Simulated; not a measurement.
A (001) slab of Si2W (I4/mmm (No. 139)), 7 planes, outer planes W (top) and W (bottom), with 7 atoms (Si4W3) in a surface cell of A = 10.312 Å², as cut from the bulk:

```yaml
crystal:
  lattice:
    - [3.21129, 0.00000, 0.00000]
    - [0.00000, 3.21129, 0.00000]
    - [0.00000, 0.00000, 22.80462]
  atoms:
    - { symbol: W, position: [0.50000, 0.50000, 0.32888] }
    - { symbol: Si, position: [0.00000, 0.00000, 0.38541] }
    - { symbol: Si, position: [0.50000, 0.50000, 0.44347] }
    - { symbol: W, position: [0.00000, 0.00000, 0.50000] }
    - { symbol: Si, position: [0.50000, 0.50000, 0.55653] }
    - { symbol: Si, position: [0.00000, 0.00000, 0.61459] }
    - { symbol: W, position: [0.50000, 0.50000, 0.67112] }
```

Computed with DFT r2SCAN, scalar-relativistic, plane waves, PAW. Plane waves to 500 eV, a k mesh through Γ of 11×11×1 on the computed 7-atom cell and Gaussian smearing (0.10 eV); no spin polarisation. The cell repeats along c with a dipole correction in the vacuum.

The relaxed slab holds 2 formula units of Si$_{2}$W and 1 further W. Against those formula units in the bulk and the further W in its standard state it lies 5.640 eV higher. The formation energy of Si$_{2}$W from the standard states is -0.933 eV a formula unit (uncorrected, no zero-point or thermal terms).

Problem. Over what range can the chemical potential of W vary, and what is the surface energy at both ends?

Solution. In contact with the bulk, μ(W) + 2μ(Si) is fixed. With Δμ counted from the standard states, Δμ(W) ≤ 0 keeps elemental W from forming, and Δμ(Si) ≤ 0 requires Δμ(W) ≥ ΔH = -0.933 eV. Other compounds of W and Si can narrow this range. Then γ, the mean of both faces, = [5.640 eV − 1.00·Δμ(W)]/(2A). At the W-rich end (Δμ = 0): 5.640/(2 × 10.312) × 16.02 = 4.38 J/m². At the W-poor end: (5.640 + 0.933)/(2 × 10.312) × 16.02 = 5.11 J/m².

Problem. How does its energy depend on growth conditions?

Solution. It carries an excess of W, so its energy falls by 0.78 J/m² for each eV that μ(W) rises: W-rich conditions lower it; whether it appears depends on the other terminations.

Timing: 6 of the runs behind this took 3 s to 5.1 min of wall time each (median 38 s), on one thread of Arm Neoverse V1 or Intel Xeon Platinum 8259CL (Skylake/Cascade Lake), where recorded. For example: r2SCAN single point (2 runs, 3 to 7 atoms), 21 to 55 s each; r2SCAN relaxation (7 atoms), 4.7 min; r2SCAN cell relaxation (3 atoms), 5.1 min. Launch command of the longest: `dft run input.yaml --threads 1 --pin off --max-ram 2560MiB --backend cpu --events-out ev --progress --plain --runs-dir out`. This isn't a like-for-like benchmark. Some hosts were shared with other jobs. The program was a development build.
